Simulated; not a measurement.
LiBeH₃: Quadrupolar parameters

The cell is a Materials Project structure (computed, not necessarily an observed phase).

Space group Cmcm (No. 63); a = 10.1731, b = 5.8469, c = 8.3226 Å.

| site | Wyckoff | site symmetry | x | y | z |
| --- | --- | --- | --- | --- | --- |
| Li1 | 4b | 2/m.. | 0.5000 | 0.0000 | 0.5000 |
| Li2 | 8e | 2.. | 0.8281 | 0.0000 | 0.5000 |
| Be7 | 4c | m2m | 0.5000 | 0.4196 | 0.7500 |
| Be8 | 8g | ..m | 0.3776 | 0.7879 | 0.7500 |
| H13 | 8f | m.. | 0.5000 | 0.3084 | 0.5992 |
| H14 | 16h | 1 | 0.3214 | 0.8443 | 0.6016 |
| H16 | 4c | m2m | 0.5000 | 0.9094 | 0.7500 |
| H17 | 8g | ..m | 0.8782 | 0.0426 | 0.7500 |

One atom of each set is listed; the run and its k-mesh use a cell of 30 atoms with edges of 5.87, 5.87, 8.32 Å.

Computed with an electronic-structure code: DFT, r2SCAN, plane waves and PAW, scalar-relativistic, 500 eV cutoff, Γ-centred 6×6×4 k-points, Fermi–Dirac smearing 0.02 eV.

Conventions: |V_zz| ≥ |V_yy| ≥ |V_xx|, η = (V_xx − V_yy)/V_zz, C_Q = eQV_zz/h.

⁶Li: I = 1, Q = -0.8080 mb; ⁹Be: I = 3/2, Q = 52.88 mb; ²H: I = 1, Q = 2.858 mb. Nuclear quadrupole moments: year-2017 set (Pyykkö).

(1) What field gradients does the calculation give at each kind of site?

Answers

(1) 

```tsv
site	atoms	first shell	V_zz (10²¹ V/m²)	η	C_Q (MHz)
Li1	2	8 H at 1.98–2.20 Å	0.039	0.85	-0.001
Li2	4	8 H at 1.96–2.23 Å	0.030	0.15	-0.001
Be7	2	4 H at 1.41–1.43 Å	-0.47	0.17	-0.598
Be8	4	4 H at 1.40–1.43 Å	-0.50	0.26	-0.643
H13	4	1 Be at 1.41 Å; also 3 Li at 1.98–2.23 Å	0.97	0.05	0.067
H14	8	1 Be at 1.40 Å; also 3 Li at 1.96–2.20 Å	1.01	0.05	0.070
H16	2	2 Be at 1.43 Å, angle 121°; also 2 Li at 2.15 Å	1.17	0.34	0.081
H17	4	2 Be at 1.43 Å, angle 120°; also 2 Li at 2.16 Å	1.17	0.34	0.081
```

At H13 and H14 V_zz points along its bond to Be (within 5°) in each case. At H16 and H17 V_zz runs parallel to the line that joins its two neighbours (within 1°) in each case.

Cost: the run behind this (30 atoms in its input) needed 39 s of wall time on one thread of Intel Xeon 6975P-C (Granite Rapids). Command: `dft run input.yaml --threads 1 --pin off --max-ram 2560MiB --backend cpu --events-out ev --progress --plain --runs-dir out`. The host was shared, so the time is rough. The program was a development build.
